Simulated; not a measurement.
# NiHg4: do energies and stresses tell the same story?

These are results of DFT PBE, scalar-relativistic, plane waves, PAW, not measurements.

Cutoff 420 eV; k points 8×8×8 on the computed 5-atom cell (Γ-centred); Gaussian smearing, width 0.10 eV; no spin polarisation.

Relaxed cell: Im-3m, a = 6.170 Å, b = 6.170 Å, c = 6.170 Å, α = 90.00°, β = 90.00°, γ = 90.00°, 5 atoms in the primitive cell. Whether it is the stable form of this composition wasn't checked.

Energies at zero smearing and pressures from the stress tensor, at volumes with shape and atoms relaxed:
```json
{"V (Å³/atom)": "20.669", "E − E(first) (meV/atom)": "0.00", "P (GPa)": "10.32"}
{"V (Å³/atom)": "21.373", "E − E(first) (meV/atom)": "-37.58", "P (GPa)": "6.89"}
{"V (Å³/atom)": "22.078", "E − E(first) (meV/atom)": "-61.49", "P (GPa)": "4.09"}
{"V (Å³/atom)": "22.782", "E − E(first) (meV/atom)": "-74.32", "P (GPa)": "1.82"}
{"V (Å³/atom)": "23.487", "E − E(first) (meV/atom)": "-78.12", "P (GPa)": "-0.01"}
{"V (Å³/atom)": "24.192", "E − E(first) (meV/atom)": "-74.78", "P (GPa)": "-1.44"}
{"V (Å³/atom)": "24.896", "E − E(first) (meV/atom)": "-65.88", "P (GPa)": "-2.58"}
{"V (Å³/atom)": "25.836", "E − E(first) (meV/atom)": "-47.27", "P (GPa)": "-3.73"}
```

Q: Check P = −dE/dV between neighbouring volumes, and get the bulk modulus from the pressures alone.

A: With 1 eV/Å³ = 160.2 GPa:
```
middle V (Å³/atom)  −ΔE/ΔV (GPa) mean P (GPa)
            21.021         8.544         8.606
            21.725         5.438         5.491
            22.430         2.917         2.957
            23.135         0.863         0.908
            23.839        -0.760        -0.724
            24.544        -2.023        -2.009
            25.366        -3.173        -3.153
```

The two differ by 0.06 GPa at most. The mean of two end pressures misses the average over a step by about ΔV² P″/12, up to 0.05 GPa here; with that taken off 0.01 GPa remains. Around V = 23.487 Å³/atom, the two neighbours give B = −V ΔP/ΔV = 23.487 × 3.26 / 1.409 = 54.4 GPa, against B0 = 53.7 GPa from the Birch–Murnaghan fit of the energies.

Spin-orbit coupling is left out, which matters for the bands of heavy elements.

A ferromagnetic start lost its moments in a first run, so spin was left out; other magnetic orders weren't tried.

Wall time of the runs with 5 atoms in the input, where recorded: PBE single point (8 runs), 7.8 to 53 s each; PBE cell relaxation, 46 s. They ran on one thread of Arm Neoverse V2 (where recorded). Launch command of the longest: `dft run input.yaml --threads 1 --pin off --max-ram 2560MiB --backend cpu --events-out ev --progress --plain --runs-dir out`. The times give a sense of scale, and aren't a controlled comparison. Some hosts were shared, and the program was a development build.
